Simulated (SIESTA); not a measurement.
Sn:

```
CELL_PARAMETERS angstrom
0.00000 3.23334 3.23334
3.23334 0.00000 3.23334
3.23334 3.23334 0.00000
ATOMIC_POSITIONS crystal
Sn 0.75000 0.75000 0.75000
Sn 0.50000 0.50000 0.50000
```

This isn't the form of Sn at room conditions, which is tetragonal (white tin).

```yaml
Program: SIESTA 5.4.2
Task: relaxation of cell and atoms
Functional: PBE
Potentials_or_basis: PseudoDojo 0.4 standard (PBE files)
Basis: SZ (energy shift 0.003 Ry)
Grid_cutoff: 500 Ry
Energy_shift: 0.003 Ry
k_mesh: 5 × 5 × 5
Occupations: fermi-dirac, width 0.05 eV
Spin: no spin polarisation
```

At the start: pressure 6.4 GPa; volume 33.80 Å³/atom.

**Question.** Where does the relaxation end?

**Answer.** Over 4 steps the energy falls by 92.3 meV/atom and the volume is 39.08 Å³/atom (+15.6 %); space group Fd-3m (No. 227, to 0.05 Å).

Step by step:
```csv
step,energy change (eV),largest force (eV/Å),pressure (GPa),volume (Å³)
1,0.0000,0.0001,6.41,67.61
2,-0.0175,0.0002,6.03,68.06
3,-0.1802,0.0003,0.79,76.49
4,-0.1847,0.0001,0.09,78.16
```

Final structure:
```yaml
crystal:
  lattice:
    - [0.00045, 3.39382, 3.39382]
    - [3.39382, 0.00045, 3.39382]
    - [3.39382, 3.39382, 0.00045]
  atoms:
    - { symbol: Sn, position: [0.74999, 0.74999, 0.74999] }
    - { symbol: Sn, position: [0.50001, 0.50001, 0.50001] }
```

Caveat: the basis has no polarisation orbitals; the volume moved by over 15 %; the basis of atomic orbitals isn't converged, which shifts pressures, moduli and gaps.

Time and hardware: the PBE cell relaxation behind this (2 atoms in its input) took 17 s of wall time on one thread of Arm Neoverse V2. The command was `siesta < Sn.fdf > Sn.out 2>&1`. The host was shared, so the time is rough.
